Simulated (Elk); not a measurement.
# Ge (Cmcm) in Elk: a series of runs

One crystal, Ge, is run at these levels: TB-mBJ; tasks: bands dos, band structure.

Program: Elk 11.2.3 (patched build). These are calculated values, not measurements. Logs are shortened: lines on timing, memory, paths and dates and some standing lists are left out, and cuts for length are marked.

## (1) The structure

Symmetry: Cmcm, No. 63, orthorhombic system. The conventional cell has a = 2.976 Å, b = 5.189 Å, c = 4.728 Å, α = 90.00°, β = 90.00°, γ = 90.00°. Ge (site symmetry m2m) has 12 Ge at 2.92 to 2.99 Å as nearest neighbours.

This isn't the form of Ge at room conditions, which is diamond.

## (2) Bands dos, TB-mBJ

elk.in reads:

```
tasks
  0
  21
  10

xctype
  100 208 12

rgkmax
  8.0

gmaxvr
  14.0

lmaxapw
  10

lmaxo
  10

nrmtscf
  1.5

nempty
  8

epsengy
  1e-05

maxscl
  120

stype
  3

swidth
  0.001837466

mixtype
  1

beta0
  0.15

metagga
  .true.

wplot
  200 100 1
  -0.6 0.5

plot1d
  12 80
  0.0 0.0 0.0
  0.3322253894 0.3322253894 0.0
  0.0 0.5 0.0
  0.0 0.5 0.5
  0.3322253894 0.3322253894 0.5
  0.0 0.0 0.5
  0.0 0.0 0.0
  -0.5 0.5 0.0
  -0.3322253894 0.6677746106 0.0
  -0.3322253894 0.6677746106 0.5
  -0.5 0.5 0.5
  -0.5 0.5 0.0

sppath
  './'

avec
  2.81201248720 -4.90325274131 0.00000000000
  2.81201248720 4.90325274131 0.00000000000
  0.00000000000 0.00000000000 8.93386127103

atoms
  1
  'Ge.in'
  2
  0.3334466300 0.6665533700 0.2500000000   0.000 0.000 0.000
  0.6665533700 0.3334466300 0.7500000000   0.000 0.000 0.000

ngridk
  10 10 6
```

Ge.in reads:

```
 'Ge'                                       : spsymb
 'germanium'                                : spname
  -32.0000                                  : spzn
   132414.6196                              : spmass
  0.353553E-06    2.4000    46.1060    500    : rminsp, rmt, rmaxsp, nrmt
  12                                        : nstsp
   1   0   1   2.00000  T                   : nsp, lsp, ksp, occsp, spcore
   2   0   1   2.00000  T
   2   1   1   2.00000  T
   2   1   2   4.00000  T
   3   0   1   2.00000  T
   3   1   1   2.00000  T
   3   1   2   4.00000  T
   3   2   2   4.00000  F
   3   2   3   6.00000  F
   4   0   1   2.00000  F
   4   1   1   1.00000  F
   4   1   2   1.00000  F
   1                                        : apword
    0.1500   0  F                           : apwe0, apwdm, apwve
   0                                        : nlx
   5                                        : nlorb
   0   2                                    : lorbl, lorbord
    0.1500   0  F                           : lorbe0, lorbdm, lorbve
    0.1500   1  F
   1   2                                    : lorbl, lorbord
    0.1500   0  F                           : lorbe0, lorbdm, lorbve
    0.1500   1  F
   2   2                                    : lorbl, lorbord
    0.1500   0  F                           : lorbe0, lorbdm, lorbve
    0.1500   1  F
   2   2                                    : lorbl, lorbord
    0.1500   0  F                           : lorbe0, lorbdm, lorbve
   -1.0759   0  T
   0   2                                    : lorbl, lorbord
    0.1500   0  F                           : lorbe0, lorbdm, lorbve
   -0.4380   0  T
```

Potentials or basis: APW+lo.

Started as:

```sh
> OMP_NUM_THREADS=2 elk
```

INFO.OUT:

```text
┌─────────────────────────┐
│ Elk code version 11.2.3 │
└─────────────────────────┘

All units are atomic (Hartree, Bohr, etc.)

┌─────────────────────────────────────────────────┐
│ Ground-state run starting from atomic densities │
└─────────────────────────────────────────────────┘

Lattice vectors :
   2.812012487      -4.903252741       0.000000000
   2.812012487       4.903252741       0.000000000
   0.000000000       0.000000000       8.933861271

Reciprocal lattice vectors :
   1.117204375     -0.6407160347       0.000000000
   1.117204375      0.6407160347      -0.000000000
  -0.000000000       0.000000000      0.7033000756

Unit cell volume      :    246.3603002
Brillouin zone volume :    1.006859519

Muffin-tin inner radius fraction :   0.1000000000E-01

Nuclei treated as point charges

Species : 1 (Ge)
 parameters loaded from : Ge.in
 name : germanium
 nuclear charge    :   -32.00000000
 electronic charge :    32.00000000
 atomic mass :    132414.6196
 muffin-tin radius :    2.400000000
 number of radial points in muffin-tin :   1497
 inner part over the whole radius :   0.9983131098E-02
 number on inner part of muffin-tin    :    986
 approximate nuclear radius :   0.7637961215E-04
 number of mesh points to nuclear radius :    348
 atomic positions (lattice), magnetic fields (Cartesian) :
  1 :   0.33344663  0.16655337  0.25000000    0.00000000  0.00000000  0.00000000
  2 :  -0.33344663 -0.16655337 -0.25000000    0.00000000  0.00000000  0.00000000

Total number of atoms per unit cell :    2
Total muffin-tin volume :    115.8116716
 ratio of muffin-tin to unit cell volume :   0.4700906416

Spin treatment :
 spin-unpolarised

Number of Bravais lattice symmetries :    8
Number of crystal symmetries         :    8
Crystal has inversion symmetry
Real symmetric eigensolver will be used

k-point grid :     10    10     6
k-point offset :    0.000000000       0.000000000       0.000000000
k-point set is reduced with full crystal symmetry group
Total number of k-points :      124

Muffin-tin radius times maximum |G+k| :    8.000000000
 using average radius
Maximum |G+k| for APW functions       :    3.333333333
Maximum (1/2)|G+k|²                   :    5.555555556
Maximum |G| for potential and density :    16.00000000
Constant for pseudocharge density :   10
 order of it for each species :   17
 order of it for pair densities of each species (exact exchange by exxq0 0: 21) :   13
Radial integration step length :    1

G-vector grid sizes :     30    30    48
Number of G-vectors :    17051

Maximum angular momentum used for
 APW functions            :   10
 outer part of muffin-tin :   10
 inner part of muffin-tin :    2

Total nuclear charge    :   -64.00000000
Total core charge       :    36.00000000
Total valence charge    :    28.00000000
Total excess charge     :    0.000000000
Total electronic charge :    64.00000000

Effective Wigner radius, rₛ :   0.9722263343

Number of empty states         :     16
Total number of valence states :     31
Total number of core states    :     36

Third-order local-orbitals added for an l without core states : T
Total number of local-orbitals :     40

Using Libxc version 7.0.0
Exchange-correlation functional :    100   208    12
 mgga_x_tb09; lda_c_pw
 gradient requirement :    6
 meta-GGA
 potential-only functional

Smearing type :    3
 Fermi-Dirac
Smearing width :   0.1837466000E-02
Effective electronic temperature (K) :    580.2258717

Mixing type :    1
 Adaptive linear mixing

Kohn-Sham potential initialised from atomic data

┌──────────────────────────────┐
│ Self-consistent loop started │
└──────────────────────────────┘

┌─────────────────┐
│ Loop number : 1 │
└─────────────────┘

Energies :
 Fermi                       :    -0.29362339272069
 sum of occupied eigenvalues :     -2591.3007040547
 electron kinetic            :      4389.4367483387
 core electron kinetic       :      4007.2227059708
 Coulomb                     :     -8507.4221272053
 Coulomb potential           :     -6535.1872146880
 nuclear-nuclear             :     -594.30830276146
 electron-nuclear            :     -9301.8551612405
 Madelung                    :     -5239.8285198613
 xc potential                :     -445.55023770543
 exchange                    :      0.0000000000000
 correlation                 :      0.0000000000000
 electron entropic           :    -0.47629838086536E-03
 total energy                :     -4117.9858551650

Density of states at Fermi energy :    43.06994521
 (states/Hartree/unit cell)

Estimated indirect band gap :   0.1871979039E-02
 from k-point 79 to k-point 9
Estimated direct band gap   :   0.7406463449E-02
 at k-point 28

Charges :
 core                        :    36.00000000
 valence                     :    28.00000000
 interstitial                :    1.832808058
 muffin-tins (core leakage)
  species : 1 (Ge)
   atom 1                    :    31.08359597     (  0.7505226546E-04)
   atom 2                    :    31.08359597     (  0.7505226546E-04)
 total in muffin-tins        :    62.16719194
 total calculated charge     :    63.99985088
 total charge                :    64.00000000
 error                       :   0.1491185916E-03

Tran-Blaha '09 constant c :    1.267620755

┌─────────────────┐
│ Loop number : 2 │
└─────────────────┘

Energies :
 Fermi                       :    -0.54585437300142E-01
 sum of occupied eigenvalues :     -2498.4979135476
 electron kinetic            :      4311.8264651834
 core electron kinetic       :      3980.2120285744
 Coulomb                     :     -8404.6574110844
 Coulomb potential           :     -6519.7263480132
 nuclear-nuclear             :     -594.30830276146
 electron-nuclear            :     -9112.9748959400
 Madelung                    :     -5144.7942370778
 xc potential                :     -290.59803071784
 exchange                    :      0.0000000000000
 correlation                 :      0.0000000000000
 electron entropic           :    -0.44876540552682E-03
 total energy                :     -4092.8313946664

Density of states at Fermi energy :    42.21133481
 (states/Hartree/unit cell)

Estimated indirect band gap :   0.1097051491E-02
 from k-point 48 to k-point 39
Estimated direct band gap   :   0.2410806160E-01
 at k-point 50

Charges :
 core                        :    36.00000000
 valence                     :    28.00000000
 interstitial                :    2.517998931
 muffin-tins (core leakage)
  species : 1 (Ge)
   atom 1                    :    30.74100053     (  0.1936006721E-03)
   atom 2                    :    30.74100053     (  0.1936006721E-03)
 total in muffin-tins        :    61.48200107
 total calculated charge     :    63.99961392
 total charge                :    64.00000000
 error                       :   0.3860761307E-03

Tran-Blaha '09 constant c :    1.187179618

RMS change in Kohn-Sham potential (target) :    174.4472905     (   1000000.000    )
Absolute change in total energy (target)   :    25.15446050     (  0.1000000000E-05)

[... 18 loops left out; their totals and residuals stand in TOTENERGY.OUT and RMSDVS.OUT ...]

┌──────────────────┐
│ Loop number : 21 │
└──────────────────┘

Energies :
 Fermi                       :     0.27954110076305
 sum of occupied eigenvalues :     -2419.9805227732
 electron kinetic            :      4289.0569481322
 core electron kinetic       :      3975.0825862230
 Coulomb                     :     -8327.5707571945
 Coulomb potential           :     -6492.6800620320
 nuclear-nuclear             :     -594.30830276146
 electron-nuclear            :     -8987.1003758426
 Madelung                    :     -5081.2307261785
 xc potential                :     -216.35740887339
 exchange                    :      0.0000000000000
 correlation                 :      0.0000000000000
 electron entropic           :    -0.32767360642982E-03
 total energy                :     -4038.5141367359

Density of states at Fermi energy :    31.97860599
 (states/Hartree/unit cell)

Estimated indirect band gap :   0.5886747186E-03
 from k-point 110 to k-point 48
Estimated direct band gap   :   0.2441678613E-01
 at k-point 56

Charges :
 core                        :    36.00000000
 valence                     :    28.00000000
 interstitial                :    3.231736779
 muffin-tins (core leakage)
  species : 1 (Ge)
   atom 1                    :    30.38413161     (  0.3024870117E-03)
   atom 2                    :    30.38413161     (  0.3024870117E-03)
 total in muffin-tins        :    60.76826322
 total calculated charge     :    63.99939590
 total charge                :    64.00000000
 error                       :   0.6041034146E-03

Tran-Blaha '09 constant c :    1.110318842

RMS change in Kohn-Sham potential (target) :   0.5695491939E-04 (   1000000.000    )
Absolute change in total energy (target)   :   0.6303575901E-06 (  0.1000000000E-05)

Convergence targets achieved

┌──────────────────┐
│ Loop number : 22 │
└──────────────────┘

Energies :
 Fermi                       :     0.27954110078655
 sum of occupied eigenvalues :     -2419.9805223622
 electron kinetic            :      4289.0569479643
 core electron kinetic       :      3975.0825863763
 Coulomb                     :     -8327.5707566650
 Coulomb potential           :     -6492.6800621278
 nuclear-nuclear             :     -594.30830276146
 electron-nuclear            :     -8987.1003747030
 Madelung                    :     -5081.2307256011
 xc potential                :     -216.35740819869
 exchange                    :      0.0000000000000
 correlation                 :      0.0000000000000
 electron entropic           :    -0.32767360668029E-03
 total energy                :     -4038.5141363743

Density of states at Fermi energy :    31.97860601
 (states/Hartree/unit cell)

Estimated indirect band gap :   0.5886747744E-03
 from k-point 110 to k-point 48
Estimated direct band gap   :   0.2441678615E-01
 at k-point 56

Charges :
 core                        :    36.00000000
 valence                     :    28.00000000
 interstitial                :    3.231736782
 muffin-tins (core leakage)
  species : 1 (Ge)
   atom 1                    :    30.38413161     (  0.3024870157E-03)
   atom 2                    :    30.38413161     (  0.3024870157E-03)
 total in muffin-tins        :    60.76826322
 total calculated charge     :    63.99939590
 total charge                :    64.00000000
 error                       :   0.6041034224E-03

Tran-Blaha '09 constant c :    1.110318842

┌──────────────────────────────┐
│ Self-consistent loop stopped │
└──────────────────────────────┘

Warning : core states of species 1 leak from the muffin-tin :   0.3024870157E-03

Wrote STATE.OUT
```

It took 11 min on 2 threads of Arm Neoverse V1, shared host; peak memory 0.21 GiB.

Results:

- Band gap along the path: none (metal or under the smearing width)
- Density of states at the Fermi level: 1.18 states/eV per cell

Levels at the corners of the path, in eV from the Fermi level:
```csv
point,band 10,band 11,band 12,band 13,band 14,band 15,band 16,band 17,band 18,band 19
Γ,-25.77,-13.33,-7.39,-5.55,6.74,6.86,8.84,8.96,10.35,11.37
X,-25.77,-6.65,-6.63,-4.06,0.06,0.08,0.97,0.98,1.01,5.31
S,-25.76,-8.37,-7.06,-2.15,-1.22,-0.90,1.40,2.50,6.31,7.38
R,-25.77,-6.90,-6.90,-4.94,-4.94,4.18,4.18,5.18,5.18,8.61
A,-25.77,-5.76,-5.76,-3.66,-3.66,-2.39,-2.39,6.88,6.88,11.47
Z,-25.79,-11.65,-11.65,1.93,1.93,7.92,7.92,8.04,8.04,12.73
Γ,-25.77,-13.33,-7.39,-5.55,6.74,6.86,8.84,8.96,10.35,11.37
Y,-25.76,-8.45,-7.10,-2.19,-1.25,-0.97,1.37,2.66,6.45,7.54
X1,-25.77,-6.65,-6.63,-4.06,0.06,0.08,0.97,0.98,1.01,5.31
A1,-25.77,-5.76,-5.76,-3.66,-3.66,-2.39,-2.39,6.88,6.88,11.47
T,-25.77,-6.98,-6.98,-4.97,-4.97,4.33,4.33,5.20,5.20,8.68
Y,-25.76,-8.45,-7.10,-2.19,-1.25,-0.97,1.37,2.66,6.45,7.54
```

States per cell in windows of 1 eV (zero at the Fermi level; states under -8 eV left out):
```tsv
from (eV)	total	Ge1_p	Ge2_p	Ge1_s	Ge2_s	Ge1_d	Ge2_d
-8.0	0.68	0.03	0.03	0.19	0.19	0.01	0.01
-7.0	0.84	0.04	0.04	0.24	0.24	0.01	0.01
-6.0	0.32	0.01	0.01	0.10	0.10	0.00	0.00
-5.0	0.30	0.06	0.06	0.01	0.01	0.00	0.00
-4.0	1.05	0.21	0.21	0.06	0.06	0.01	0.01
-3.0	0.63	0.12	0.12	0.05	0.05	0.01	0.01
-2.0	1.00	0.21	0.21	0.06	0.06	0.02	0.02
-1.0	0.91	0.20	0.20	0.05	0.05	0.02	0.02
0.0	0.79	0.17	0.17	0.04	0.04	0.02	0.02
1.0	1.05	0.24	0.24	0.04	0.04	0.03	0.03
2.0	1.13	0.27	0.27	0.03	0.03	0.03	0.03
3.0	1.01	0.25	0.25	0.02	0.02	0.03	0.03
4.0	1.06	0.27	0.27	0.03	0.03	0.04	0.04
5.0	1.33	0.36	0.36	0.02	0.02	0.04	0.04
6.0	0.97	0.26	0.26	0.01	0.01	0.04	0.04
7.0	0.72	0.18	0.18	0.01	0.01	0.04	0.04
```

Caveat: this is a model potential without an energy functional, so only levels have meaning; some core charge leaks from the spheres.

[end of part 1 of 2]
